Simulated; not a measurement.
PdPt:

```
CELL_PARAMETERS angstrom
1.38340 0.79871 4.56037
-1.38340 0.79871 4.56037
0.00000 -1.59741 4.56037
ATOMIC_POSITIONS crystal
Pt 0.50000 0.50000 0.50000
Pd 0.00000 0.00000 0.00000
```

The cell comes from a database or a generator and needn't be the stable form of this composition.

* Program: an electronic-structure code
* Task: relaxation of cell and atoms
* Functional: HSEsol
* Potentials or basis: built-in PAW
* Cutoff: 420 eV (not typed: the program's choice for these potentials)
* k mesh: 6 × 6 × 6
* Occupations: fermi-dirac, width 0.05 eV
* Spin: no spin polarisation

At the start: volume 15.12 Å³/atom.

Task: Where does the relaxation end?

Result: It ends after 8 steps and the volume is 14.48 Å³/atom (-4.2 %); space group R-3m (No. 166, to 0.05 Å).

The path:
| step | energy change (eV) | largest force (eV/Å) | volume (Å³) |
| --- | --- | --- | --- |
| 1 | 0.0000 | 0.0000 | 30.23 |
| 2 | -0.0440 | 0.0000 | 29.11 |
| 3 | -0.0456 | 0.0000 | 28.91 |
| 4 | -0.0457 | 0.0000 | 28.93 |
| 5 | -0.0457 | 0.0000 | 28.95 |
| 6 | -0.0443 | 0.0000 | 28.95 |
| 7 | -0.0443 | 0.0000 | 28.95 |
| 8 | -0.0443 | 0.0000 | 28.95 |

Final structure:
```xyz
2
Lattice="1.3716 0.7919 4.4425 -1.3716 0.7919 4.4425 0.0000 -1.5838 4.4425" Properties=species:S:1:pos:R:3 pbc="T T T"
Pt    0.0000    0.0000    6.6638
Pd    0.0000    0.0000    0.0000
```

Caveat: the k mesh is coarse (spacing up to 0.44 Å⁻¹), so the values aren't converged, least of all with exact exchange; the plane-wave basis is chosen anew once the cell has moved, so the energies of steps on either side of that aren't comparable; the PAW data sets come from PBE, with cores solved anew for the run's functional, which leaves a small shift of forces and pressure.

Time and hardware: a run of the HSEsol cell relaxation behind this (2 atoms in its input) needed 3.1 min (wall time) on 2 threads of Arm Neoverse V1, with a peak memory of 1.2 GiB. Launch command: `dft run input.yaml --threads 2 --pin off --max-ram 5632MiB --backend cpu --events-out ev --progress --plain --runs-dir out`. The host was shared, and the program was a development build.
